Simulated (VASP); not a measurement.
The system is SrZrO3.

```
Sr Zr O
1.0
     4.19759    0.00000    0.00000
     0.00000    4.19759    0.00000
     0.00000    0.00000    4.19759
Sr Zr O
1 1 3
Direct
  0.50000 0.50000 0.50000
  0.00000 0.00000 0.00000
  0.00000 0.50000 0.00000
  0.00000 0.00000 0.50000
  0.50000 0.00000 0.00000
```

Measurements of this composition are mostly on another form, of space group No. 62.

| Quantity | Value |
| --- | --- |
| Program | VASP 6.6.1 |
| Task | relaxation of cell and atoms |
| Functional | PBE |
| Potentials or basis | VASP PAW PBE potentials, release 64 (Sr_sv, Zr_sv, O) |
| Cutoff | 600 eV |
| k mesh | 6 × 6 × 6 |
| Occupations | gaussian, width 0.02 eV |
| Spin | no spin polarisation |

At the start: pressure -2.6 GPa; volume 14.79 Å³/atom.

Task: How do energy, volume and symmetry change on relaxing?

Result: Over 3 steps the energy falls by 2.1 meV/atom and the volume is 14.54 Å³/atom (-1.7 %); space group Pm-3m (No. 221, to 0.05 Å).

Step by step:
```tsv
step	energy change (eV)	largest force (eV/Å)	pressure (GPa)	volume (Å³)
1	0.0000	0.0000	-2.56	73.96
2	-0.0002	0.0000	2.69	71.46
3	-0.0103	0.0000	-0.01	72.69
```

Final structure:
```xyz
5
Lattice="4.1734 0.0000 0.0000 0.0000 4.1734 0.0000 0.0000 0.0000 4.1734" Properties=species:S:1:pos:R:3 pbc="T T T"
Sr    2.0867    2.0867    2.0867
Zr    0.0000    0.0000    0.0000
O     0.0000    2.0867    0.0000
O     0.0000    0.0000    2.0867
O     2.0867    0.0000    0.0000
```

The PBE cell relaxation behind this (5 atoms in its input) needed 3 min of wall time on one MPI rank of AMD EPYC 9R45 (Zen 5). The command was `mpirun -np 1 vasp_std > vasp.out`. The host was shared, so the time is rough.
